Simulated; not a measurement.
RbBH4 (F-43m) from a database structure, relaxed with r2SCAN in a PAW code. It is cubic, F-43m (No. 216); a = 6.933 Å in the conventional setting, 13.88 Å³ an atom. Rb is surrounded by 12 H at 2.93 Å and 6 B at 3.47 Å; B is surrounded by 4 H at 1.22 Å and 6 Rb at 3.47 Å; H is surrounded by 1 B at 1.22 Å and 3 Rb at 2.93 Å.

The axes x, y and z are those of this cell:
```
Rb B H
1.0
     0.00000    3.46637    3.46637
     3.46637    0.00000    3.46637
     3.46637    3.46637    0.00000
Rb B H
1 1 4
Direct
  0.00000 0.00000 0.00000
  0.50000 0.50000 0.50000
  0.60197 0.60197 0.60197
  0.19408 0.60197 0.60197
  0.60197 0.60197 0.19408
  0.60197 0.19408 0.60197
```

Unstrained: The PBE gap is indirect, 6.089 eV (Γ to X), below the direct gap of 6.193 eV at X. With r2SCAN the valence top lies at Γ and the conduction bottom at X, 6.493 eV higher; the smallest vertical gap, at X, is 6.599 eV. HSE06 gives an indirect gap of 7.342 eV, from Γ to X; the least direct gap is 7.448 eV at X. Meshes: PBE 6×6×6, r2SCAN 6×6×6, HSE06 4×4×4. Strains are changes of length per length. After each strain the atoms were relaxed again with r2SCAN in this cell and within any symmetry left, so distortions that break it or need a larger cell weren't tested; points keep the names that they have in the unstrained zone. (Simulation; spin polarisation is off.)

Problem. Apply uniaxial +0.37 % along x, other directions held. How far does the gap move, against the unstrained cell?

Solution. PBE: the gap goes from 6.089 to 6.087 eV (-0.002 eV); with r2SCAN the top three valence levels at Γ, degenerate before, become 2+1 from the top over 11 meV. r2SCAN: the gap goes from 6.493 to 6.492 eV (-0.002 eV). HSE06: the gap goes from 7.342 to 7.340 eV (-0.003 eV). The r2SCAN energy rises by 0.0 meV an atom.

Problem. One strain changed the r2SCAN stress by xx -0.65, yy -0.65, zz -0.15 GPa (compression positive) and the gap by -0.016 eV (PBE), -0.011 eV (r2SCAN), -0.024 eV (HSE06). Which kind of strain was it, and roughly how large?

Solution. Biaxial +1.92 % in x and y, z held. The pattern of the stress gives the kind; the size needs the stiffness, so it is an estimate.

Problem. One strain changed the r2SCAN stress by xx -0.20, yy -0.20, zz -1.21 GPa (compression positive) and the gap by -0.010 eV (PBE), +0.001 eV (r2SCAN), -0.016 eV (HSE06). Which kind of strain was it, and roughly how large?

Solution. Uniaxial +4.93 % along z, other directions held. The pattern of the stress gives the kind; the size needs the stiffness, so it is an estimate.

Spin-orbit coupling is left out.

The meshes of the hybrids are coarse, so their gaps aren't converged to the digits shown.

The splittings at Γ are without spin-orbit coupling, which regroups them where it is of like size.

Wall time of the runs with 6 atoms in the input: PBE single point (4 runs), 1.1 to 1.7 s each; r2SCAN single point (4 runs), 3 to 4.4 s each; HSE06 single point (4 runs), 19 to 22 s each. They ran on 4 threads of Arm Neoverse V1. Launch command: `dft run input.yaml --threads 4 --pin off --max-ram 4608MiB --backend cpu --events-out ev --progress --plain --runs-dir out`. Each time covers all that its run computed. The hosts were shared, and the program was a development build.
